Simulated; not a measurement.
# Two states of YbIn5Co

```
Yb In Co
1.0
     4.59187    0.00000    0.00000
     0.00000    4.59187    0.00000
     0.00000    0.00000    7.48659
Yb In Co
1 5 1
Direct
  0.00000 0.00000 0.00000
  0.50000 0.50000 0.00000
  0.50000 0.00000 0.30469
  0.00000 0.50000 0.30469
  0.50000 0.00000 0.69531
  0.00000 0.50000 0.69531
  0.00000 0.00000 0.50000
```

Method: PBE, with U = 7.7 eV and J = 0.86 eV on Co d, U = 6.47 eV and J = 0.69 eV on Yb f (all-electron-ortho-atomic projectors); PAW, plane waves to 420 eV, 5×5×3 Γ-centred mesh, fermi-dirac occupations (width 0.1 eV), atoms fixed.

State A: Co7 down (collinear spin). State B: no moments (no spin polarisation).

Q: Which state is lower, and how do they differ?

A: State A is lower by 307.3 meV an atom at zero smearing; in free energy at this smearing B lies +308.5 meV an atom from A.

| state | free energy (meV/atom) | largest moment in a small sphere (μB) | net moment (μB/cell) | gap on mesh (eV) | pressure (GPa) | largest force (eV/Å) |
| --- | --- | --- | --- | --- | --- | --- |
| A | 0.0 | 1.89 | 1.84 | metal | 6.3 | 0.57 |
| B | 308.5 | 0.00 | 0.00 | metal | 0.7 | 0.15 |

Origin: a database entry at a rescaled volume.

Of two timed runs behind this (inputs of 7 atoms), the shorter took 45 s of wall time and the longer 74 s, on one thread (processor not recorded). The program was a development build.
